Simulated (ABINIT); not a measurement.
BaF2 (Frankdicksonite):

```
Ba F
1.0
     0.00000    3.10005    3.10005
     3.10005    0.00000    3.10005
     3.10005    3.10005    0.00000
Ba F
1 2
Direct
  0.00000 0.00000 0.00000
  0.75000 0.75000 0.75000
  0.25000 0.25000 0.25000
```

Program: ABINIT 10.8.3 (patched build). Alike in all runs: no spin polarisation; cell as given; smearing fermi-dirac 0.05 eV.

Problem. Order these runs on this cell by their band gap on the k mesh, lowest first.
A. level AM05; potentials or basis JTH PAW PBE v2.0; k mesh 8 × 8 × 8; cutoff (eV) 626; fine-grid cutoff 1224.51 eV
B. level revPBE; potentials or basis JTH PAW PBE v2.0; k mesh 8 × 8 × 8; cutoff (eV) 626; fine-grid cutoff 1224.51 eV
C. level PBEsol; potentials or basis PseudoDojo NC SR PBEsol v0.4.1 standard; k mesh 8 × 8 × 8; cutoff (eV) 1143
D. level LDA; potentials or basis JTH PAW LDA v2.0; k mesh 6 × 6 × 6; cutoff (eV) 626; fine-grid cutoff 1224.51 eV

Solution. D (6.41 eV), C (6.68 eV), A (6.86 eV), B (7.06 eV).

Caveats: spin-orbit coupling is left out, which moves the levels of the heavy elements; this set's barium file shifts pressures by 1.5 GPa and gaps by 0.1 eV against other sets (some runs); this release of the barium file is off (some runs).

A k mesh can miss the band edges.

Wall times with 3 atoms in the input: LDA single point, 14 s; AM05 band structure, 90 s; revPBE band structure, 1.8 min; PBEsol band structure, 3.9 min. They ran on one thread of Arm Neoverse V2. Launch command: `abinit run.abi > log 2>&1`. This isn't a like-for-like benchmark. The hosts were shared, so the times are rough.
